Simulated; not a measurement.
# Notes on AlBiO₃

```yaml
crystal:
  lattice:
    - [2.66991, 4.62441, 0.00000]
    - [-2.66991, 4.62441, 0.00000]
    - [0.00000, -3.08294, 4.43485]
  atoms:
    - { symbol: Bi, position: [0.00000, 0.00000, 0.00000] }
    - { symbol: Bi, position: [0.50000, 0.50000, 0.50000] }
    - { symbol: O, position: [0.49070, 0.43540, 0.87430] }
    - { symbol: O, position: [0.94820, 0.49070, 0.87430] }
    - { symbol: O, position: [0.43540, 0.94820, 0.87430] }
    - { symbol: O, position: [0.44820, 0.93540, 0.37430] }
    - { symbol: O, position: [0.93540, 0.99070, 0.37430] }
    - { symbol: O, position: [0.99070, 0.44820, 0.37430] }
    - { symbol: Al, position: [0.22220, 0.22220, 0.66660] }
    - { symbol: Al, position: [0.72220, 0.72220, 0.16660] }
```

Single point with PBE, no spin polarisation. Cutoff 420 eV, PAW datasets, 6×6×6 Γ-centred k mesh, fermi-dirac filling (width 0.1 eV).

Question: How is the charge shared?

Answer: Bader charges in e: Al +2.56, Bi +1.88, O -1.48. In the mean Al gives up most and O takes most.

Question: What is the formation energy?

Answer: -2.02 eV an atom against the elements' usual phases (free molecules for gases, crystals otherwise, with no correction for O₂ or N₂), so it is bound against them; other compounds may still compete. Relaxing would lower it.

Question: Which orbitals make up the band edges?

Answer: Within 0.7 eV of the edges, the states project mainly on O p (86 %) below the gap and on Bi p (69 %) and O p (14 %) above it.

Question: Is there a gap, and of what kind?

Answer: The gap is 3.05 eV, indirect (the least direct gap found is 3.13 eV). A semilocal functional usually gives too small a gap.

Question: Where is the largest force?

Answer: The largest is on Bi1 (and as large on other atoms): 0.87 eV/Å, components (0.00, 0.00, -0.87). It makes 138° with the line to a nearest neighbour, O6 at 2.24 Å, pointing away from it.

Origin: a database entry at a rescaled volume. Caveats: no spin-orbit coupling, which can shift this gap by tenths of an eV; atoms or cell far from equilibrium.

Time and hardware: the run behind this (10 atoms in its input) took 2.5 min of wall time on one thread (processor not recorded). The program was a development build.
